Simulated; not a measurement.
Relativistic treatment of GaIr

```xyz
2
Lattice="3.0285 0.0000 0.0000 0.0000 3.0285 0.0000 0.0000 0.0000 3.0285" Properties=species:S:1:pos:R:3 pbc="T T T"
Ga    0.0000    0.0000    0.0000
Ir    1.5143    1.5143    1.5143
```

Atom numbers follow the list: Ga1, Ir2.

The cell is the one relaxed in the Materials Project (mp-11388), not relaxed further here; entries there can be hypothetical.

One fixed cell is solved with PBEsol by all-electron LAPW under different relativistic treatments. Pressure is positive in compression.

Sampling and basis: a Γ-centred 12×12×12 k mesh, Fermi–Dirac smearing of 0.08 eV, basis error target 1 meV/atom, no spin polarisation.

```csv
setting,P (GPa)
scalar-relativistic,-1.97
non-relativistic,?
with spin–orbit coupling,-1.63
"scalar-relativistic, point nuclei",-1.98
"scalar-relativistic, inner shells corrected to Dirac",?
```

(1) Give the missing entry: row "non-relativistic", column "P (GPa)".

(2) What belongs in the row "scalar-relativistic, inner shells corrected to Dirac", column "P (GPa)"?

## Answers

(1) 13.85.

(2) -1.89.

Cost: 5 timed runs behind this (inputs of 2 atoms) needed 18 s to 3.2 min of wall time each (median 22 s), on one thread of Arm Neoverse V1 (where recorded). Some hosts were shared, so the times are rough. The program was a development build.
